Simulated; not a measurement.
# MoSe2 (R3m): reference runs

Aim: a first look at MoSe2 with PBE, on the cell as given and on a disturbed one.

All numbers are computed with an electronic-structure code; they aren't measurements. Logs are shortened: lines on timing, memory, paths and dates and some standing lists are left out, and cuts for length are marked.

**1. Starting point**

The structure is trigonal, space group R3m (No. 160). Conventional cell: a = 3.320 Å, b = 3.320 Å, c = 20.579 Å, α = 90.00°, β = 90.00°, γ = 120.00°. Mo (site symmetry 3m) has 6 Se at 2.53 Å as nearest neighbours. Around Se (site symmetry 3m) lie 3 Mo at 2.53 Å. Se (site symmetry 3m) has 3 Mo at 2.53 Å as nearest neighbours.

Measurements of this composition are mostly on another form, of space group No. 194.

**2. Single point, PBE**

File input.yaml:

```yaml
crystal:
  lattice:
    - [1.6600684646, 0.9584409749, 6.859786385]
    - [-1.6600684646, 0.9584409749, 6.859786385]
    - [0.0, -1.9168819498, 6.859786385]
  atoms:
    - { symbol: Mo, position: [0.66675996, 0.66675996, 0.66675996] }
    - { symbol: Se, position: [0.25306245, 0.25306245, 0.25306245] }
    - { symbol: Se, position: [0.41384459, 0.41384459, 0.41384459] }
hamiltonian:
  xc: pbe
  pseudopotentials: { kind: paw }
kpoints:
  mp_grid: { grid: [9, 9, 9] }
scf:
  occupations: { method: fermi_dirac, width: 0.05 }
output:
  forces: true
  stress: true
  eigenvalues: true
```

Potentials or basis: built-in PAW.

Started as:

```bash
$ dft run input.yaml --threads 2 --pin off --max-ram 5120MiB --backend cpu --events-out ev --progress --plain --runs-dir out
```

Standard output:

```text
Warning: RAYON_NUM_THREADS=2 ignored (pool sized by the plan → 2); use --threads N
basis.fft_grid_basis auto: the FFT boxes are laid along the combinations [[1, 0, -1], [0, 1, -1], [0, 0, 1]] of the cell's own vectors, 3.320, 3.320 and 7.123 Å long. The dense box has 24×24×48 points. Along the cell's own vectors, as sized, it would have 48×48×48, 4.00 times as many. Of the 6 symmetry operations that the crystal satisfies within crystal.symmetry.tolerance (time reversal apart; of a slab, those that keep its plane) the dense box along the cell's own vectors carries 6, and the one as laid loses 4 of those. basis.fft_grid_basis: typed keeps the cell's own vectors: state it where this run's energies or levels are differenced outside the engine with another run's, or held beside a run that keeps those vectors.
Engine: dft, x86_64-unknown-linux-gnu
Pseudopotentials: kind: paw
Pseudopotential: Mo, paw, valence charge 14, recommended cutoff 420 eV (normal), Mo.paw
Pseudopotential: Se, paw, valence charge 16, recommended cutoff 420 eV (normal), Se.paw
Functional definition: PBE
  parameter kappa = 0.804
  parameter beta = 0.06672455060314922
  exchange = pbe_x(kappa = kappa, mu = beta*pi^2/3)
  correlation = pbe_c(beta = beta)
Crystal: 3 atoms, lattice volume = 65.487 Å³
Basis set: ecut = 420 eV, 1289 PW (Γ), FFT grids on a1−a3, a2−a3, a3, exchange–correlation on 48×48×96 points (8 copies of the dense FFT grid, shifted against one another)
Bands: 28, of which v1, the nominal top of the filled ones, is band 23 counted from 1 (22 counted from 0)
Symmetry: 6 space group operations
Space group: R3m (ITA 160), of the structure as read, at distance tolerance 4.0e-5 Å
k-points: 85 of 729 (time reversal used)
Non-local potential: Mo, projectors of the file, l = 0: 3, l = 1: 2, l = 2: 2, l = 3: 1
Non-local potential: Se, projectors of the file, l = 0: 2, l = 1: 2, l = 2: 3, l = 3: 1
PAW form: soft (Blöchl's): semilocal exchange-correlation on the pseudo side does not see the compensation charge
PAW one-centre angular grid: Mo, 590 points (default); XC on 64 Gauss nodes
PAW one-centre angular grid: Se, 590 points (default); XC on 64 Gauss nodes
Initial density: superposition of atomic densities (neutral atoms: chi_scale 0, normalization atom), corrected by the library's trained network
Initial wavefunctions: pseudopotential atomic-orbital guess
Functional: x = pbe(κ = 0.804, μ = 0.2195149727645171), c = pbe(β = 0.06672455060314922)
SCF iter   1: F=—  HF=-15896.211780 eV  |F-HF|=—  |Δ(HF+E_count)|=         —  Δρ=4.60e-3  dr2=3.70e-3  ethr=1.77e-3  ⟨swp⟩=6.0  Hψ=9492  notcnv=0
preconditioner: auto → Resta (q_TF=auto, 2.572 Å⁻¹)  ε∞=6.3  [insulator: Δε(μ)=1.171 eV  Ē_g=8.486 eV  σ=0.050 eV  W_gap=1.00  n_scr=22 (ndim 8)  ℏωp=19.5 eV  f_vac=0.126  D(μ)=0.00/eV (n_scr^D=0)  ε∞_Penn≈6.3]
SCF iter   2: F=—  HF=-15896.216778 eV  |F-HF|=—  |Δ(HF+E_count)|=   5.00e-3  Δρ=2.65e-3  dr2=1.36e-3  ethr=8.04e-6  ⟨swp⟩=2.1  Hψ=3917  notcnv=0
SCF iter   3: F=—  HF=-15896.218985 eV  |F-HF|=—  |Δ(HF+E_count)|=   2.21e-3  Δρ=2.82e-4  dr2=1.09e-4  ethr=2.96e-6  ⟨swp⟩=2.0  Hψ=3335  notcnv=0
SCF iter   4: F=—  HF=-15896.218977 eV  |F-HF|=—  |Δ(HF+E_count)|=   7.80e-6  Δρ=1.44e-4  dr2=2.28e-5  ethr=2.36e-7  ⟨swp⟩=2.6  Hψ=4089  notcnv=0
SCF iter   5: F=—  HF=-15896.219002 eV  |F-HF|=—  |Δ(HF+E_count)|=   2.53e-5  Δρ=6.69e-5  dr2=4.90e-6  ethr=4.96e-8  ⟨swp⟩=2.0  Hψ=2799  notcnv=0
SCF iter   6: F=—  HF=-15896.219006 eV  |F-HF|=—  |Δ(HF+E_count)|=   3.29e-6  Δρ=2.43e-5  dr2=1.30e-6  ethr=1.07e-8  ⟨swp⟩=2.0  Hψ=3393  notcnv=0
SCF iter   7: F=—  HF=-15896.219006 eV  |F-HF|=—  |Δ(HF+E_count)|=   1.52e-7  Δρ=1.19e-5  dr2=2.23e-7  ethr=2.83e-9  ⟨swp⟩=2.0  Hψ=4048  notcnv=0
SCF iter   8: F=-15896.219006 eV  HF=-15896.219006 eV  |F-HF|=1.53e-9  |Δ(HF+E_count)|=   9.69e-8  Δρ=3.07e-6  dr2=7.97e-9  ethr=2.17e-10  ⟨swp⟩=6.5  Hψ=9791  notcnv=0
SCF 1 converged in 8 iterations: F = -15896.219006 eV  dr2 = 7.97e-9
SCF converged after 8 iterations
Free energy (F): -15896.219006 eV
Harris-Foulkes:  -15896.219006 eV  (|F-HF|=1.53e-9)
Internal energy: -15896.219006 eV  (E = F + TS)
E sigma→0 (E₀):  -15896.219006 eV
Entropy (-TS):   -0.000000 eV (-0.000 meV/atom)
Fermi energy:    11.499504 eV
--- Per-component energies (eV) ---
  E_band       = -873.603965
  E_kinetic    = 678.914502
  E_local      = -6581.511296  (includes V_loc(G=0)·N_el)
  E_nonlocal   = -1047.905769
  E_hartree    = 3104.863524
  E_xc         = -392.578857
  E_vxc        = -426.294180  (∫ρ·V_xc dr)
  E_paw        = -7024.168760  (= ΣΔE_a)
  E_vpaw       = 293.468480  (= ΣTr[D̂ρ^β])
  E_aug_tail   = -0.001132  (compensation charges beyond the density's cutoff)
  E_ewald      = -4633.831218
  E_smearing   = -0.000000  (= −TS)
  E_closure    = 0.000000  (closes the sum)
  Σ components = -15896.219006   (vs F -15896.219006, Δ=0.00e0)
--- Forces (eV/Å), atoms counted from 1 ---
  atom   1  Mo    -0.00000000    -0.00000000     0.02108462
  atom   2  Se    -0.00000000     0.00000000    -0.21994978
  atom   3  Se     0.00000000     0.00000000     0.19889461
  max |Σ_I F_I| component: 2.95e-5 eV/Å
--- Stress (GPa, compression-positive) ---
        0.885006       0.000000       0.000000
        0.000000       0.885006       0.000000
        0.000000       0.000000       2.358962
  P = ⅓ Tr σ = 1.3763 GPa (13.763 kbar)
--- Band table (eV; the first three rows and the last of 85) ---
  k-point 0: bands = ["-50.0970", "-36.6433", "-36.6433", "-36.6430", "-36.6430", "-36.6035", "-36.6035", "-36.6024", "-36.6024", "-36.5879", "-36.5854", "-24.2406", "-24.0800", "-24.0800", "-3.5375", "-2.3434", "4.9846", "8.5368", "8.5368", "9.5187", "9.5187", "9.8937", "10.1829", "13.5347", "13.5347", "13.8603", "13.8603", "16.0990"]
  k-point 1: bands = ["-50.0946", "-36.6432", "-36.6430", "-36.6429", "-36.6425", "-36.6036", "-36.6035", "-36.6026", "-36.6024", "-36.5877", "-36.5851", "-24.2343", "-24.1089", "-24.0866", "-3.3724", "-2.2630", "5.1914", "8.1260", "8.7025", "8.7961", "9.2560", "10.1218", "10.2994", "13.1287", "13.2512", "13.6205", "13.7759", "16.9284"]
  k-point 2: bands = ["-50.0884", "-36.6432", "-36.6430", "-36.6417", "-36.6414", "-36.6037", "-36.6037", "-36.6031", "-36.6025", "-36.5871", "-36.5846", "-24.2183", "-24.1814", "-24.1032", "-2.9189", "-2.0431", "5.6807", "7.2404", "7.8048", "8.7136", "9.1420", "9.8549", "10.0236", "12.4015", "13.1396", "13.4656", "14.2094", "17.6971"]
  k-point 84: bands = ["-50.0946", "-36.6432", "-36.6430", "-36.6429", "-36.6425", "-36.6036", "-36.6036", "-36.6025", "-36.6024", "-36.5876", "-36.5852", "-24.2344", "-24.1089", "-24.0866", "-3.2510", "-2.4458", "5.8385", "7.9195", "8.1143", "8.6929", "9.2712", "9.5622", "10.7702", "13.1637", "13.3977", "13.5443", "13.8420", "17.5170"]
```

It took 7.6 s on 2 threads of Intel Xeon at 2.70GHz, shared host; peak memory 0.43 GiB.

What came out:

| Item | Value |
| --- | --- |
| Free energy | -15896.2190 eV |
| Pressure | 1.4 GPa |
| Largest force | 0.220 eV/Å |
| Band gap on the k mesh | 1.18 eV, indirect (least direct gap 1.43 eV) |

Forces in eV/Å, atoms in the order of the input:
```
Mo   0.000  0.000  0.021
Se   0.000  0.000 -0.220
Se   0.000  0.000  0.199
```

Levels at points of the mesh, in eV from the valence-band top:
```
           k point  band 19  band 20  band 21  band 22  band 23  band 24  band 25  band 26  band 27  band 28
(0.00, 0.00, 0.00)    -2.44    -1.45    -1.45    -1.08    -0.79     2.56     2.56     2.89     2.89     5.13
```

Caveat: odd divisions of the mesh miss points on the zone boundary, where band edges often lie, so the gap on the mesh can be too wide.

**3. Single point, PBE (atoms moved at random, drawn with an rms of 0.05 Å)**

Changes to input.yaml since step 2:

```diff
@@ -6,5 +6,5 @@
   atoms:
-    - { symbol: Mo, position: [0.66675996, 0.66675996, 0.66675996] }
-    - { symbol: Se, position: [0.25306245, 0.25306245, 0.25306245] }
-    - { symbol: Se, position: [0.41384459, 0.41384459, 0.41384459] }
+    - { symbol: Mo, position: [0.656678, 0.670539, 0.666832] }
+    - { symbol: Se, position: [0.266376, 0.253853, 0.240803] }
+    - { symbol: Se, position: [0.422677, 0.409043, 0.407962] }
 hamiltonian:
```

Potentials or basis: built-in PAW.

Started as:

```bash
$ dft run input.yaml --threads 2 --pin off --max-ram 5120MiB --backend cpu --events-out ev --progress --plain --runs-dir out
```

Standard output:

```text
Warning: RAYON_NUM_THREADS=2 ignored (pool sized by the plan → 2); use --threads N
basis.fft_grid_basis auto: the FFT boxes are laid along the combinations [[1, 0, -1], [0, 1, -1], [0, 0, 1]] of the cell's own vectors, 3.320, 3.320 and 7.123 Å long. The dense box has 24×24×48 points. Along the cell's own vectors, as sized, it would have 48×48×48, 4.00 times as many. basis.fft_grid_basis: typed keeps the cell's own vectors: state it where this run's energies or levels are differenced outside the engine with another run's, or held beside a run that keeps those vectors.
[... 4 set-up lines as earlier in the session ...]
[... 59 lines left out ...]
       -0.818462       2.373976       0.901570
        0.084594       0.901570       4.409825
  P = ⅓ Tr σ = 2.6239 GPa (26.239 kbar)
--- Band table (eV; the first three rows and the last of 365) ---
  k-point 0: bands = ["-50.0930", "-36.6527", "-36.6519", "-36.6480", "-36.6470", "-36.6144", "-36.6127", "-36.6042", "-36.6025", "-36.5985", "-36.5845", "-24.2423", "-24.0916", "-24.0747", "-3.5743", "-2.3485", "4.9610", "8.4027", "8.4879", "9.2844", "9.6675", "9.8408", "10.3182", "13.2830", "13.6594", "13.9162", "13.9923", "16.1205"]
  k-point 1: bands = ["-50.0905", "-36.6524", "-36.6517", "-36.6477", "-36.6469", "-36.6146", "-36.6128", "-36.6043", "-36.6026", "-36.5983", "-36.5843", "-24.2358", "-24.1191", "-24.0833", "-3.4077", "-2.2716", "5.1695", "8.0484", "8.5759", "8.6867", "9.3555", "10.0502", "10.4012", "13.0191", "13.3385", "13.6546", "13.8359", "16.9360"]
  k-point 2: bands = ["-50.0842", "-36.6521", "-36.6508", "-36.6472", "-36.6461", "-36.6148", "-36.6130", "-36.6046", "-36.6028", "-36.5977", "-36.5837", "-24.2195", "-24.1920", "-24.1009", "-2.9507", "-2.0616", "5.6628", "7.1730", "7.7394", "8.7104", "9.0976", "9.8137", "10.0642", "12.3773", "13.1723", "13.5554", "14.2154", "17.7126"]
  k-point 364: bands = ["-50.0726", "-36.6526", "-36.6481", "-36.6477", "-36.6431", "-36.6149", "-36.6138", "-36.6047", "-36.6036", "-36.5967", "-36.5827", "-24.3097", "-24.1902", "-24.1456", "-1.9123", "-1.5267", "5.1583", "6.0560", "6.7260", "7.7963", "9.1169", "9.9450", "10.0496", "12.6226", "12.9242", "14.2357", "14.7702", "16.1597"]
```

It took 36 s on 2 threads of Intel Xeon at 2.70GHz, shared host; peak memory 0.77 GiB.

Results:

| Property | Result |
| --- | --- |
| Free energy | -15896.1566 eV |
| Pressure | 2.6 GPa |
| Largest force | 1.552 eV/Å |
| Band gap on the k mesh | 1.10 eV, indirect (least direct gap 1.41 eV) |

Forces on the atoms (eV/Å):
```
Mo   0.784  0.594  1.201
Se  -0.413 -0.419 -1.088
Se  -0.371 -0.175 -0.113
```

Levels at points of the mesh, in eV from the valence-band top:
```csv
k point,band 21,band 22,band 23,band 24,band 25,band 26
"(0.00, 0.00, 0.00)",-1.35,-1.17,-0.70,2.27,2.64,2.90
```

Caveat: odd divisions of the mesh miss points on the zone boundary, where band edges often lie, so the gap on the mesh can be too wide.
